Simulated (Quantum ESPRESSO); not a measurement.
The system is TeRh.

```xyz
4
Lattice="3.9900 0.0000 0.0000 -1.9950 3.4554 0.0000 0.0000 0.0000 5.6600" Properties=species:S:1:pos:R:3 pbc="T T T"
Te    1.9950    1.1518    4.2450
Te    0.0000    2.3036    1.4150
Rh    0.0000    0.0000    2.8300
Rh    0.0000    0.0000    0.0000
```

* Program: Quantum ESPRESSO 7.5
* Task: single point
* Functional: PBE
* Potentials or basis: SSSP 1.3 efficiency PBE
* Cutoff: 816 eV
* Density cutoff: 5987 eV
* k mesh: 8 × 8 × 5
* Occupations: fermi-dirac, width 0.05 eV
* Spin: no spin polarisation

On this cell: pressure 7.3 GPa; largest force under 0.003 eV/Å; band gap on the k mesh none (metal or under the smearing width).

The same run follows on a disturbed copy (atoms moved at random, drawn with an rms of 0.05 Å):

```
CELL_PARAMETERS angstrom
3.99000 0.00000 0.00000
-1.99500 3.45544 0.00000
0.00000 0.00000 5.66000
ATOMIC_POSITIONS crystal
Te 0.67309 0.33219 0.74901
Te 0.32875 0.65801 0.25409
Rh 0.00182 0.00024 0.49511
Rh 0.99266 0.98475 0.99777
```

Question: What does the disturbed cell give?

Answer: The energy (extrapolated to zero smearing) moves by +3.8 meV/atom; pressure 7.4 GPa; largest force 0.334 eV/Å; band gap on the k mesh none (metal or under the smearing width).

Forces in eV/Å, atoms in the order of the input:
```
Te  -0.204 -0.212  0.012
Te   0.094  0.119 -0.298
Rh   0.046 -0.063  0.266
Rh   0.064  0.156  0.020
```

Stress tensor (GPa, compression positive):
```
 7.42 -0.48 -0.03
-0.48  8.56  0.03
-0.03  0.03  6.29
```

Of two timed runs behind this (PBE single point; inputs of 4 atoms), the shorter took 2 min of wall time and the longer 12 min, on 2 threads of Arm Neoverse V1. Launch command: `OMP_NUM_THREADS=2 pw.x -in pw.in > pw.out`. The hosts were shared with other jobs, which can slow a run.
